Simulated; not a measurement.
# Sn2Ir: equation of state with PBEsol

Crystal: Sn2Ir.

```
CELL_PARAMETERS angstrom
0.00000 3.16900 3.16900
3.16900 0.00000 3.16900
3.16900 3.16900 0.00000
ATOMIC_POSITIONS crystal
Ir 0.00000 0.00000 0.00000
Sn 0.75000 0.75000 0.75000
Sn 0.25000 0.25000 0.25000
```

* Program: an electronic-structure code
* Task: equation of state
* Functional: PBEsol
* Potentials or basis: built-in PAW
* Cutoff: 420 eV
* Density cutoff: 1680 eV
* k mesh: 7 × 7 × 7
* Occupations: fermi-dirac, width 0.05 eV
* Spin: no spin polarisation

* Equilibrium volume: 21.25 Å³/atom
* Bulk modulus: 127 GPa
* Pressure derivative of the bulk modulus: 6.3

Energy against volume, from the lowest point:
```tsv
volume (Å³/atom)	energy (meV/atom)
19.944	37.34
20.368	16.20
20.792	4.16
21.217	0.00
21.641	2.69
22.065	11.22
22.490	24.85
```

All runs of the series together: 3.7 s on 2 threads of AMD EPYC 9R45 96-Core Processor (Zen 5), with other jobs on the host.

The run has no spin-orbit coupling, so splittings on Ir are missing.
